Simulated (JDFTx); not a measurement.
CaF2 (Fluorite):

```xyz
3
Lattice="0.0000 2.7310 2.7310 2.7310 0.0000 2.7310 2.7310 2.7310 0.0000" Properties=species:S:1:pos:R:3 pbc="T T T"
Ca    0.0000    0.0000    0.0000
F     4.0965    4.0965    4.0965
F     1.3655    1.3655    1.3655
```

* Program: JDFTx 1.7.0 (patched build)
* Task: relaxation of cell and atoms
* Functional: LDA
* Potentials or basis: PseudoDojo-SR-LDA-0.4.1-standard with smoothed tails
* Cutoff: 1143 eV
* Density cutoff: 9143 eV
* k mesh: 8 × 8 × 8
* Occupations: fermi-dirac, width 0.05 eV
* Spin: no spin polarisation

At the start: pressure -6.7 GPa; volume 13.58 Å³/atom.

Q: How do energy, volume and symmetry change on relaxing?

A: Over 8 steps the energy falls by 23.1 meV/atom and the volume is 12.55 Å³/atom (-7.6 %); space group Fm-3m (No. 225, to 0.05 Å).

The path:
| step | energy change (eV) | largest force (eV/Å) | pressure (GPa) | volume (Å³) |
| --- | --- | --- | --- | --- |
| 1 | 0.0000 | 0.0000 | -6.70 | 40.74 |
| 2 | -0.0210 | 0.0000 | -5.73 | 40.20 |
| 3 | -0.0689 | 0.0000 | 0.58 | 37.44 |
| 4 | -0.0693 | 0.0000 | -0.01 | 37.66 |
| 5 | -0.0693 | 0.0000 | 0.00 | 37.65 |
| 6 | -0.0693 | 0.0000 | 0.00 | 37.65 |
| 7 | -0.0693 | 0.0000 | -0.01 | 37.65 |
| 8 | -0.0693 | 0.0000 | 0.00 | 37.65 |

Final structure:
```
Ca F
1.0
     0.00000    2.66030    2.66030
     2.66030    0.00000    2.66030
     2.66030    2.66030    0.00000
Ca F
1 2
Direct
  0.00000 0.00000 0.00000
  0.75000 0.75000 0.75000
  0.25000 0.25000 0.25000
```

Caveat: the plane waves are those of the starting cell, so after so large a change of volume the result is rough.

Run time: the LDA cell relaxation behind this (3 atoms in its input) took 8.8 min (wall time) on one thread of Intel Xeon Platinum 8259CL (Skylake/Cascade Lake). Launch command: `jdftx -c 1 -i CaF2.in -o CaF2.out`. The host was shared, so the time is rough.
